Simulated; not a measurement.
# Calculated S-33 NMR of the central transition for ZnIn2S4

Cell: a Materials Project structure (computed, not necessarily an observed phase), taken as it stands.

Space group Fd-3m:1 (No. 227); a = 10.7523 Å.

```
site  Wyckoff  site symmetry       x       y       z
  Zn       8a           -43m  0.7500  0.7500  0.2500
  In      16d           .-3m  0.1250  0.3750  0.8750
   S      32e            .3m  0.3706  0.3706  0.8706
```

One atom of each set is listed; the run and its k-mesh use a cell of 14 atoms with edges of 7.60, 7.60, 7.60 Å.

Level of theory: DFT, r2SCAN, plane waves and PAW, scalar-relativistic, 500 eV cutoff, Γ-centred 5×5×5 k-points, Fermi–Dirac smearing 0.02 eV.

S-33 has I = 3/2 and Q = -69.40 mb (Pyykkö 2018); at 35.2 T its Larmor frequency is ν₀ = 115.2 MHz. Only the quadrupole interaction is simulated: positions count from each site's isotropic chemical shift, and shift anisotropy, dipolar and J coupling are left out.

Task: Give C_Q, η, the quadrupolar product P_Q = |C_Q|(1 + η²/3)^½, the second-order isotropic shift and the breadth of the pattern (static powder) for each S site.

Result: 

```tsv
site	first shell	C_Q (MHz)	η	P_Q (MHz)	δ_QIS (ppm)	breadth (kHz)
S	1 Zn at 2.41 Å, 3 In at 2.64 Å	-6.92	0.00	6.92	-90.3	54.2
```

δ_QIS = −(ν_Q²/30ν₀²)[I(I+1) − 3/4](1 + η²/3) × 10⁶ ppm with ν_Q = 3|C_Q|/[2I(2I−1)]; it falls as 1/B₀² in ppm, and the breadth as 1/B₀ in kHz.

An axis of threefold or higher order runs through S, so V_zz lies along it and η is zero.

Without spin–orbit coupling (the program notes it for In) the gradients can shift by some per cent, and by up to a factor of two, as the program warns.

The run behind this (14 atoms in its input) took 51 s of wall time on one thread of Arm Neoverse V1. Command: `dft run input.yaml --threads 1 --pin off --max-ram 2560MiB --backend cpu --events-out ev --progress --plain --runs-dir out`. The host was shared with other jobs. The program was a development build.
